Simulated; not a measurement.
## What is wrong with this input? (HgTe)

Someone meant to compute HgTe with r2SCAN, plane waves and PAW and wrote this input.

```yaml
crystal:
  lattice:
    - [4.6554375016, 0.0, 0.0]
    - [-2.3277187508, 4.0317271421, 0.0]
    - [0.0, 0.0, 10.42318864]
  atoms:
    - { symbol: Hg, position: [0.31614153, 0.31614153, 0.0] }
    - { symbol: Hg, position: [0.0, 0.68385847, 0.6666666667] }
    - { symbol: Hg, position: [0.68385847, 0.0, 0.3333333333] }
    - { symbol: Te, position: [0.48557095, 0.48557095, 0.5] }
    - { symbol: Te, position: [0.0, 0.51442905, 0.1666666667] }
    - { symbol: Te, position: [0.51442905, 0.0, 0.8333333333] }
total_charge: 1
basis:
  ecutwfc: 500
kpoints:
  mp_grid: { grid: [6, 6, 4] }
hamiltonian:
  xc: r2scan
scf:
  occupations: { method: fixed }
output:
  forces: true
  stress: true
  eigenvalues: true
```

Command:

```bash
dft run input.yaml --threads 1 --pin off --max-ram 2560MiB --backend cpu --events-out ev --progress --plain --runs-dir out
```

From the log:

```text
Error: inconsistent input (scf.occupations.method, magnetization): a σ = 0 step fill (method: fixed, or a smearing width below the step floor) cannot realise an odd electron count (107) without a locked total moment — the per-k integer fill puts the same N_el/2 bands in each spin channel …
```

Question: Name the fault and the cure.

Answer: The fault is a charge on a gapped cell under fixed occupations. An odd number of electrons can't fill whole bands in two equal spin channels. The cure is a smearing, or a spin lock.

Fix:

```diff
 scf:
-  occupations: { method: fixed }
+  occupations: { method: gaussian, width: 0.05 }
```

The mended run converges, with a pressure of -1.41 GPa, a largest force of 0.015 eV/Å, no gap.

The mended run took 83 s on 1 thread of Intel(R) Xeon(R) Processor @ 2.50GHz (Skylake/Cascade Lake), with other jobs on the host, peak memory 0.95 GiB.